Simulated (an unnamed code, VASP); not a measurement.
# CaH2O2 (Portlandite): VASP beside the unnamed code

INCAR

```
PREC = Accurate
ENCUT = 520
EDIFF = 1E-7
ISMEAR = -1
SIGMA = 0.05
LREAL = False
LASPH = True
NELM = 100
ALGO = Normal
ISIF = 2
LWAVE = False
LCHARG = False
GGA = PE
NBANDS = 20
```

KPOINTS

```
regular mesh
0
Gamma
  9 9 6
```

The input POSCAR:

```
CaH2O2
1.0
    3.6362291003      0.0000000000      0.0000000000
   -1.8181145502      3.1490667749      0.0000000000
    0.0000000000      0.0000000000      4.9756258322
Ca O H
1 2 2
Direct
    0.0000000000      0.0000000000      0.0000000000
    0.6666666667      0.3333333333      0.2341000000
    0.3333333333      0.6666666667      0.7659000000
    0.6666666667      0.3333333333      0.4285000000
    0.3333333333      0.6666666667      0.5715000000
```

File input.yaml:

```yaml
crystal:
  lattice:
    - [3.6362291003, 0.0, 0.0]
    - [-1.8181145502, 3.1490667749, 0.0]
    - [0.0, 0.0, 4.9756258322]
  atoms:
    - { symbol: Ca, position: [0.0, 0.0, 0.0] }
    - { symbol: O, position: [0.6666666667, 0.3333333333, 0.2341] }
    - { symbol: O, position: [0.3333333333, 0.6666666667, 0.7659] }
    - { symbol: H, position: [0.6666666667, 0.3333333333, 0.4285] }
    - { symbol: H, position: [0.3333333333, 0.6666666667, 0.5715] }
hamiltonian:
  xc: pbe
  pseudopotentials: { kind: paw }
kpoints:
  mp_grid: { grid: [9, 9, 6] }
scf:
  occupations: { method: fermi_dirac, width: 0.05 }
output:
  forces: true
  stress: true
  eigenvalues: true
  write_density: true
  write_potential: true
  elf: true
  volumetric_format: npy
```

Change from the starting cell: volume scaled by 1.04.

Alike in both runs: task single point; functional PBE; k mesh 9 × 9 × 6; occupations fermi-dirac, width 0.05 eV; no spin polarisation.

```csv
,VASP,unnamed code
version,VASP 6.6.1,unnamed code
potentials or method,"VASP PAW PBE potentials, release 64 (Ca_sv, O, H)",unnamed-code PAW
plane-wave cutoff (eV),520,420
valence electrons in the cell,24,24
```

|  | VASP | unnamed code | unnamed code less VASP |
| --- | --- | --- | --- |
| gap on the k mesh at the Fermi level (eV) | 4.10 | 4.12 | +0.023 |
| least direct gap on the mesh (eV) | 4.10 | 4.12 | +0.023 |
| pressure (GPa) | -0.4 | -0.7 | -0.30 |
| largest component of the traceless stress (GPa) | 1.10 | 0.67 | -0.426 |
| rms of the force components (eV/Å) | 0.190 | 0.141 | -0.0486 |

Atom by atom the forces differ by 0.055 eV/Å (rms over components).

Caveats: an odd mesh through Γ misses points on the zone boundary, where band edges often lie (VASP); odd divisions of the mesh miss points on the zone boundary, where band edges often lie, so the gap on the mesh can be too wide (unnamed code); the pressure holds a Pulay correction of +0.6 GPa for the finite cutoff (unnamed code).

How long it took:

- unnamed code: 2.8 s of wall time on 2 threads of an Intel Xeon at 2.7 GHz, started by `dft run input.yaml --threads 2 --pin off --max-ram 5120MiB --backend cpu --events-out ev --progress --plain --runs-dir out`.

Each time is that of a single run on a host shared with other jobs, which can slow it. A run may also have computed things that aren't shown. The unnamed code was a development build.
